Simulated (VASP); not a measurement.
# MgTe2 (Pa-3) in VASP: further runs

The runs below take MgTe2 through single point, relaxation of cell and atoms, with PBE.

Everything below comes from runs of VASP 6.6.1. Logs are shortened: lines on timing, memory, paths and dates and some standing lists are left out, and cuts for length are marked.

**1. The structure**

It takes space group Pa-3 (No. 205, cubic). The conventional cell has a = 7.104 Å, b = 7.104 Å, c = 7.104 Å, α = 90.00°, β = 90.00°, γ = 90.00°. Mg (site symmetry -3) has 6 Te at 2.97 Å as nearest neighbours. Te (site symmetry 3) has 1 Te at 2.79 Å and 3 Mg at 2.97 Å as nearest neighbours.

The cell comes from a database or a generator and needn't be the stable form of this composition.

**2. Single point, PBE**

INCAR

```
PREC = Accurate
ENCUT = 520
EDIFF = 1E-6
ISMEAR = 0
SIGMA = 0.02
LREAL = F
LASPH = T
NELM = 100
ALGO = Fast
ISIF = 2
LWAVE = F
LCHARG = F
GGA = PE
NBANDS = 40
```

KPOINTS

```
Automatic mesh
0
Gamma
  4 4 4
```

POSCAR

```
MgTe2
1.0
    7.1042578114      0.0000000000      0.0000000000
    0.0000000000      7.1042578114      0.0000000000
    0.0000000000      0.0000000000      7.1042578114
Mg Te
4 8
Direct
    0.0000000000      0.0000000000      0.0000000000
    0.5000000000      0.0000000000      0.5000000000
    0.5000000000      0.5000000000      0.0000000000
    0.0000000000      0.5000000000      0.5000000000
    0.3867044510      0.3867044510      0.3867044510
    0.1132955490      0.6132955490      0.8867044510
    0.8867044510      0.1132955490      0.6132955490
    0.6132955490      0.8867044510      0.1132955490
    0.6132955490      0.6132955490      0.6132955490
    0.8867044510      0.3867044510      0.1132955490
    0.1132955490      0.8867044510      0.3867044510
    0.3867044510      0.1132955490      0.8867044510
```

Potentials or basis: VASP PAW PBE potentials, release 64 (Mg, Te).

On the command line:

```sh
cat potpaw_PBE.64/Mg/POTCAR potpaw_PBE.64/Te/POTCAR > POTCAR
mpirun -np 1 vasp_std > vasp.out
```

OUTCAR:

```text
PREC = Accurate
   ENCUT = 520
   EDIFF = 1E-6
   ISMEAR = 0
   LREAL = F
   LASPH = T
   NELM = 100
   ISIF = 2
   GGA = PE

 ion  position               nearest neighbor table
   1  0.000  0.000  0.000-   6 2.97   7 2.97   8 2.97  10 2.97  11 2.97  12 2.97
   2  0.500  0.000  0.500-   5 2.97   7 2.97   8 2.97   9 2.97  11 2.97  12 2.97
   3  0.500  0.500  0.000-   5 2.97   6 2.97   8 2.97   9 2.97  10 2.97  12 2.97
   4  0.000  0.500  0.500-   5 2.97   6 2.97   7 2.97   9 2.97  10 2.97  11 2.97
   5  0.387  0.387  0.387-   9 2.79   3 2.97   4 2.97   2 2.97
   6  0.113  0.613  0.887-  10 2.79   3 2.97   4 2.97   1 2.97
   7  0.887  0.113  0.613-  11 2.79   2 2.97   4 2.97   1 2.97
   8  0.613  0.887  0.113-  12 2.79   2 2.97   3 2.97   1 2.97
   9  0.613  0.613  0.613-   5 2.79   3 2.97   4 2.97   2 2.97
  10  0.887  0.387  0.113-   6 2.79   3 2.97   4 2.97   1 2.97
  11  0.113  0.887  0.387-   7 2.79   2 2.97   4 2.97   1 2.97
  12  0.387  0.113  0.887-   8 2.79   2 2.97   3 2.97   1 2.97

  LATTYP: Found a simple cubic cell.
 ALAT       =     7.1042578114

  Lattice vectors:

 A1 = (   7.1042578114,   0.0000000000,   0.0000000000)
 A2 = (   0.0000000000,   7.1042578114,   0.0000000000)
 A3 = (   0.0000000000,   0.0000000000,   7.1042578114)

Analysis of symmetry for initial positions (statically):
=====================================================================
 Subroutine PRICEL returns:
 Original cell was already a primitive cell.

 Routine SETGRP: Setting up the symmetry group for a
 simple cubic supercell.

 Subroutine GETGRP returns: Found 24 space group operations
 (whereof  6 operations were pure point group operations)
 out of a pool of 48 trial point group operations.

The static configuration has the point symmetry S_6 .
 The point group associated with its full space group is T_h .

Analysis of symmetry for dynamics (positions and initial velocities):
=====================================================================
 Subroutine PRICEL returns:
 Original cell was already a primitive cell.

 Routine SETGRP: Setting up the symmetry group for a
 simple cubic supercell.

 Subroutine GETGRP returns: Found 24 space group operations
 (whereof  6 operations were pure point group operations)
 out of a pool of 48 trial point group operations.

The dynamic configuration has the point symmetry S_6 .
 The point group associated with its full space group is T_h .

 Subroutine INISYM returns: Found 24 space group operations
 (whereof  6 operations are pure point group operations),
[... 116 lines left out ...]
   EFERMI =   0.00;   METHOD = LEGACY
   ISMEAR =     0;   SIGMA  =   0.02  broadening in eV -4-tet -1-fermi 0-gaus
   EFERMI_NEDOS =   21; number of points for ismear=-14 and -15
   IALGO  =     68    algorithm
   IMIX   =      4    mixing-type and parameters
     AMIX     =   0.40;   BMIX     =  1.00
     AMIX_MAG =   1.60;   BMIX_MAG =  1.00
  volume/ion in A,a.u.               =      29.88       201.64
  Fermi-wavevector in a.u.,A,eV,Ry     =   0.881628  1.666036 10.575376  0.777268
  Thomas-Fermi vector in A             =   2.002150
   LORBIT       =      0    0 simple, 1 ext, 2 COOP (PROOUT), +10 PAW based schemes
   GGA     = PE    functional components
   LHFCALC =     F    Hartree Fock is set to
   AEXX    =    0.0000 exact exchange contribution
   IVDW    =     0    specifies the selected vdW correction
   LEPSILON=     F    determine dielectric tensor
   LRPA    =     F    only Hartree local field effects (RPA)
 non-spin polarized calculation
 RMM-DIIS sequential band-by-band and
 Gauss-broadening in eV      SIGMA  =   0.02
  energy-cutoff  :      520.00
  volume of cell :      358.56
 maximum number of plane-waves:      9771
 NGX is ok and might be reduce to    54
   NGX = 27   NGY = 27   NGZ = 27

 number of electron      55.9999998 magnetization

 Free energy of the ion-electron system (eV)
  ---------------------------------------------------
  ext. energy  EPLUGINS =         0.00000000
  ---------------------------------------------------
  free energy    TOTEN  =       -38.12730746 eV

  energy without entropy =      -38.12730746  energy(sigma->0) =      -38.12730746

 E-fermi :   4.7386     XC(G=0):  -8.9152

 val. band max:        4.6134986794   @ k =   0.2500   0.0000   0.0000
 cond. band min:       5.7396723166   @ k =   0.0000   0.0000   0.0000
 fundamental gap:      1.1261736372
 Fermi energy:         4.7386159921

 k-point     1 :       0.0000    0.0000    0.0000
  band No.  band energies     occupation
      1      -7.6453      2.00000
      2      -6.6970      2.00000
      3      -6.6970      2.00000
      4      -6.6970      2.00000
      5      -5.1598      2.00000
      6      -5.1598      2.00000
[... 462 lines left out ...]
     39       9.0865      0.00000
     40       9.0865      0.00000

------------------------ aborting loop because EDIFF is reached ----------------------------------------

  FORCE on cell =-STRESS in cart. coord.  units (eV):
  Direction    XX          YY          ZZ          XY          YZ          ZX
  --------------------------------------------------------------------------------------
  -------------------------------------------------------------------------------------
  Total        0.0860769      0.0860769      0.0860769     -0.0000000     -0.0000000     -0.0000000
  in kB        0.3846281      0.3846281      0.3846281     -0.0000000     -0.0000000     -0.0000000
  external PRESSURE =       0.3846281 kB  Pullay stress =       0.0000000 kB

 VOLUME and BASIS-vectors are now :
 -----------------------------------------------------------------------------
  energy-cutoff  :      520.00
  volume of cell :      358.56
      direct lattice vectors                 reciprocal lattice vectors
     7.104257811  0.000000000  0.000000000     0.140760657  0.000000000  0.000000000
     0.000000000  7.104257811  0.000000000     0.000000000  0.140760657  0.000000000
     0.000000000  0.000000000  7.104257811     0.000000000  0.000000000  0.140760657

 POSITION                                       TOTAL-FORCE (eV/Angst)
 -----------------------------------------------------------------------------------
      0.00000      0.00000      0.00000        -0.000000      0.000000      0.000000
      3.55213      0.00000      3.55213        -0.000000      0.000000      0.000000
      3.55213      3.55213      0.00000        -0.000000      0.000000      0.000000
      0.00000      3.55213      3.55213        -0.000000      0.000000      0.000000
      2.74725      2.74725      2.74725        -0.011440     -0.011440     -0.011440
      0.80488      4.35701      6.29938         0.011440      0.011440     -0.011440
      6.29938      0.80488      4.35701        -0.011440      0.011440      0.011440
      4.35701      6.29938      0.80488         0.011440     -0.011440      0.011440
      4.35701      4.35701      4.35701         0.011440      0.011440      0.011440
      6.29938      2.74725      0.80488        -0.011440     -0.011440      0.011440
      0.80488      6.29938      2.74725         0.011440     -0.011440     -0.011440
      2.74725      0.80488      6.29938        -0.011440      0.011440     -0.011440
 -----------------------------------------------------------------------------------
    total drift:                               -0.000000     -0.000000     -0.000000

  FREE ENERGIE OF THE ION-ELECTRON SYSTEM (eV)
  ---------------------------------------------------
  free  energy   TOTEN  =       -38.1273074574 eV

  energy  without entropy=      -38.1273074574  energy(sigma->0) =      -38.12730746
```

OSZICAR:

```text
N       E                     dE             d eps       ncg     rms          rms(c)
DAV:   1     0.242687547842E+03    0.24269E+03   -0.19995E+04   880   0.111E+03
DAV:   2    -0.148970192058E+02   -0.25758E+03   -0.24794E+03  1080   0.159E+02
DAV:   3    -0.380790650877E+02   -0.23182E+02   -0.22995E+02  1112   0.504E+01
DAV:   4    -0.385888731473E+02   -0.50981E+00   -0.50933E+00  1088   0.847E+00
DAV:   5    -0.386037724818E+02   -0.14899E-01   -0.14899E-01  1128   0.160E+00    0.111E+01
RMM:   6    -0.382461816031E+02    0.35759E+00   -0.27508E-01   887   0.167E+00    0.675E+00
RMM:   7    -0.381294658108E+02    0.11672E+00   -0.59577E-01   968   0.258E+00    0.599E-01
RMM:   8    -0.381264775102E+02    0.29883E-02   -0.60338E-02   940   0.105E+00    0.155E-01
RMM:   9    -0.381271964549E+02   -0.71894E-03   -0.92469E-03  1047   0.485E-01    0.155E-01
RMM:  10    -0.381274308284E+02   -0.23437E-03   -0.21775E-03  1096   0.235E-01    0.216E-01
RMM:  11    -0.381273139611E+02    0.11687E-03   -0.41045E-04  1013   0.104E-01    0.193E-01
RMM:  12    -0.381273325513E+02   -0.18590E-04   -0.11525E-04  1123   0.516E-02    0.173E-01
RMM:  13    -0.381273307079E+02    0.18434E-05   -0.17201E-05  1029   0.195E-02    0.176E-01
RMM:  14    -0.381273283973E+02    0.23106E-05   -0.35464E-06   727   0.829E-03    0.171E-01
RMM:  15    -0.381273106281E+02    0.17769E-04   -0.88756E-06  1040   0.935E-03    0.981E-02
RMM:  16    -0.381273072724E+02    0.33556E-05   -0.16777E-06   612   0.534E-03    0.845E-02
RMM:  17    -0.381273074574E+02   -0.18499E-06   -0.24697E-07   589   0.260E-03
   1 F= -.38127307E+02 E0= -.38127307E+02  d E =-.106716E-19
```

stdout:

```text
POSCAR found type information on POSCAR MgTe
 POSCAR found :  2 types and      12 ions
 scaLAPACK will be used
 LDA part: xc-table for (Slater+PW92), standard interpolation
 POSCAR, INCAR and KPOINTS ok, starting setup
 FFT: planning ... GRIDC
 FFT: planning ... GRID_SOFT
 FFT: planning ... GRID
 WAVECAR not read
 entering main loop
```

Wall time 1.9 min (1 thread of Intel Xeon 6975P-C (Granite Rapids), shared host); peak memory 0.46 GiB.

What came out:

```
Free energy            : -38.1273 eV
Pressure               : 0.0 GPa
Largest force          : 0.020 eV/Å
Band gap on the k mesh : 1.13 eV, indirect (least direct gap 1.14 eV)
```

Forces on the atoms (eV/Å):
```
Mg   0.000  0.000  0.000
Mg   0.000  0.000  0.000
Mg   0.000  0.000  0.000
Mg   0.000  0.000  0.000
Te  -0.011 -0.011 -0.011
Te   0.011  0.011 -0.011
Te  -0.011  0.011  0.011
Te   0.011 -0.011  0.011
Te   0.011  0.011  0.011
Te  -0.011 -0.011  0.011
Te   0.011 -0.011 -0.011
Te  -0.011  0.011 -0.011
```

Levels at points of the mesh, in eV from the valence-band top:
| k point | band 26 | band 27 | band 28 | band 29 | band 30 | band 31 |
| --- | --- | --- | --- | --- | --- | --- |
| (0.00, 0.00, 0.00) | -0.65 | -0.01 | -0.01 | 1.13 | 2.34 | 2.34 |
| (0.50, 0.00, 0.00) | -0.86 | -0.02 | -0.02 | 1.49 | 1.49 | 1.54 |
| (0.50, 0.50, 0.00) | -0.92 | -0.92 | -0.92 | 1.47 | 1.47 | 1.47 |
| (0.50, 0.50, 0.50) | -1.27 | -1.27 | -1.27 | 1.44 | 1.44 | 1.44 |

Caveat: spin-orbit coupling is left out, which moves the levels of the heavy elements.

**3. Relaxation of cell and atoms, PBE**

This run uses another cell than the first one, of 29.67 Å³/atom, 0.993 times its volume.

INCAR

```
SYSTEM = MgTe2
ALGO = Fast
EDIFF = 1E-6
EDIFFG = -0.02
ENCUT = 600
GGA = PE
IBRION = 2
ISIF = 3
ISMEAR = 0
LASPH = .TRUE.
LCHARG = .FALSE.
LREAL = .FALSE.
LWAVE = .FALSE.
NELM = 100
NSW = 70
PREC = Accurate
SIGMA = 0.02
```

KPOINTS

```
k-points
0
G
  4 4 4
  0 0 0
```

POSCAR

```
MgTe2
1.0
    7.0874481200      0.0000000000      0.0000000000
    0.0000000000      7.0874481200      0.0000000000
    0.0000000000      0.0000000000      7.0874481200
Mg Te
4 8
Direct
    0.0000000000      0.0000000000      0.0000000000
    0.5000000000      0.0000000000      0.5000000000
    0.5000000000      0.5000000000      0.0000000000
    0.0000000000      0.5000000000      0.5000000000
    0.3872248500      0.3872248500      0.3872248500
    0.1127751400      0.6127751500      0.8872248500
    0.8872248500      0.1127751400      0.6127751500
    0.6127751500      0.8872248500      0.1127751400
    0.6127751500      0.6127751500      0.6127751500
    0.8872248500      0.3872248500      0.1127751400
    0.1127751400      0.8872248500      0.3872248500
    0.3872248500      0.1127751400      0.8872248500
```

Potentials or basis: VASP PAW PBE potentials, release 64 (Mg, Te).

On the command line:

```sh
cat potpaw_PBE.64/Mg/POTCAR potpaw_PBE.64/Te/POTCAR > POTCAR
mpirun -np 1 vasp_std > vasp.out
```

It took 5.6 min on 1 thread of Intel Xeon 6975P-C (Granite Rapids), shared host; peak memory 0.62 GiB.

The run converged. Its results:

```
Free energy                            : -38.1275 eV
Relaxed volume                         : 29.91 Å³/atom
Relaxed cell                           : a = 7.107 Å, b = 7.107 Å, c = 7.107 Å, α = 90.00°, β = 90.00°, γ = 90.00°
Space group after relaxing (to 0.05 Å) : Pa-3 (No. 205)
Energy gained by relaxing              : 0.7 meV/atom
Ionic steps                            : 5
Pressure after relaxing                : 0.0 GPa
Largest force after relaxing           : 0.014 eV/Å
Band gap on the k mesh                 : 1.13 eV, indirect (least direct gap 1.14 eV)
```

Forces in eV/Å, atoms in the order of the input:
```
Mg   0.000  0.000  0.000
Mg   0.000  0.000  0.000
Mg   0.000  0.000  0.000
Mg   0.000  0.000  0.000
Te  -0.008 -0.008 -0.008
Te   0.008  0.008 -0.008
Te  -0.008  0.008  0.008
Te   0.008 -0.008  0.008
Te   0.008  0.008  0.008
Te  -0.008 -0.008  0.008
Te   0.008 -0.008 -0.008
Te  -0.008  0.008 -0.008
```

Step by step:
```tsv
step	energy change (eV)	largest force (eV/Å)	pressure (GPa)	volume (Å³)
1	0.0000	0.1516	0.46	356.02
2	-0.0071	0.0187	-0.17	360.46
3	-0.0080	0.0213	-0.07	359.38
4	-0.0080	0.0257	-0.04	359.26
5	-0.0082	0.0145	-0.02	358.90
```

Final structure:
```
Mg Te
1.0
     7.10652    0.00000    0.00000
     0.00000    7.10652    0.00000
     0.00000    0.00000    7.10652
Mg Te
4 8
Direct
  0.00000 0.00000 0.00000
  0.50000 0.00000 0.50000
  0.50000 0.50000 0.00000
  0.00000 0.50000 0.50000
  0.38670 0.38670 0.38670
  0.11330 0.61330 0.88670
  0.88670 0.11330 0.61330
  0.61330 0.88670 0.11330
  0.61330 0.61330 0.61330
  0.88670 0.38670 0.11330
  0.11330 0.88670 0.38670
  0.38670 0.11330 0.88670
```

Levels at points of the mesh, in eV from the valence-band top:
```
           k point  band 24  band 25  band 26  band 27  band 28  band 29  band 30  band 31  band 32  band 33
(0.00, 0.00, 0.00)    -0.65    -0.65    -0.65    -0.01    -0.01     1.13     2.34     2.34     2.34     2.64
(0.50, 0.00, 0.00)    -1.30    -0.86    -0.86    -0.02    -0.02     1.49     1.49     1.54     1.54     3.47
(0.50, 0.50, 0.00)    -1.03    -0.92    -0.92    -0.92    -0.92     1.47     1.47     1.47     1.47     3.26
(0.50, 0.50, 0.50)    -1.42    -1.27    -1.27    -1.27    -1.27     1.44     1.44     1.44     1.44     3.34
```

Caveat: spin-orbit coupling is left out, which moves the levels of the heavy elements. A k mesh can miss the band edges.

**4. Single point, PBE**

This run uses another cell than the first one, of 29.67 Å³/atom, 0.993 times its volume.

INCAR

```
SYSTEM = MgTe2
ALGO = Fast
EDIFF = 1E-6
ENCUT = 520
GGA = PE
ISIF = 2
ISMEAR = 0
LASPH = .True.
LCHARG = .False.
LREAL = .False.
LWAVE = .False.
NBANDS = 40
NELM = 100
PREC = Accurate
SIGMA = 0.1
```

KPOINTS

```
k-points
0
Gamma
  4 4 4
  0 0 0
```

POSCAR is that of step 3.

On the command line:

```sh
cat potpaw_PBE.64/Mg/POTCAR potpaw_PBE.64/Te/POTCAR > POTCAR
mpirun -np 1 vasp_std > vasp.out
```

It took 1.9 min on 1 thread of Intel Xeon 6975P-C (Granite Rapids), shared host; peak memory 0.44 GiB.

The run converged. Its results:

```
Free energy            : -38.1190 eV
Pressure               : 0.5 GPa
Largest force          : 0.151 eV/Å
Band gap on the k mesh : 1.16 eV, indirect (least direct gap 1.17 eV)
```

Forces in eV/Å, atoms in the order of the input:
```
Mg   0.000  0.000  0.000
Mg   0.000  0.000  0.000
Mg   0.000  0.000  0.000
Mg   0.000  0.000  0.000
Te  -0.087 -0.087 -0.087
Te   0.087  0.087 -0.087
Te  -0.087  0.087  0.087
Te   0.087 -0.087  0.087
Te   0.087  0.087  0.087
Te  -0.087 -0.087  0.087
Te   0.087 -0.087 -0.087
Te  -0.087  0.087 -0.087
```

Levels at points of the mesh, in eV from the valence-band top:
```csv
k point,band 26,band 27,band 28,band 29,band 30,band 31
"(0.00, 0.00, 0.00)",-0.66,-0.01,-0.01,1.16,2.39,2.39
"(0.50, 0.00, 0.00)",-0.88,-0.02,-0.02,1.52,1.52,1.57
"(0.50, 0.50, 0.00)",-0.93,-0.93,-0.93,1.50,1.50,1.50
"(0.50, 0.50, 0.50)",-1.29,-1.29,-1.29,1.47,1.47,1.47
```

Caveat: spin-orbit coupling is left out, which moves the levels of the heavy elements.

**5. Overview**

| task | cell | cutoff (eV) | smearing | gap on the mesh (eV) | pressure (GPa) | largest force (eV/Å) |
| --- | --- | --- | --- | --- | --- | --- |
| single point | Pa-3, 29.88 Å³/atom | 520 | gaussian 0.02 eV | 1.13 | 0.0 | 0.02 |
| relaxation of cell and atoms | relaxed | 600 | gaussian 0.02 eV | 1.13 | 0.0 | 0.01 |
| single point | Pa-3, 29.67 Å³/atom | 520 | gaussian 0.1 eV | 1.16 | 0.5 | 0.15 |

Alike in all rows: level PBE; potentials or basis VASP PAW PBE potentials, release 64 (Mg, Te); no spin polarisation; k mesh 4 × 4 × 4.

Caveats: spin-orbit coupling is left out, which moves the levels of the heavy elements.

Absolute energies hang on the potentials; compare differences alone.
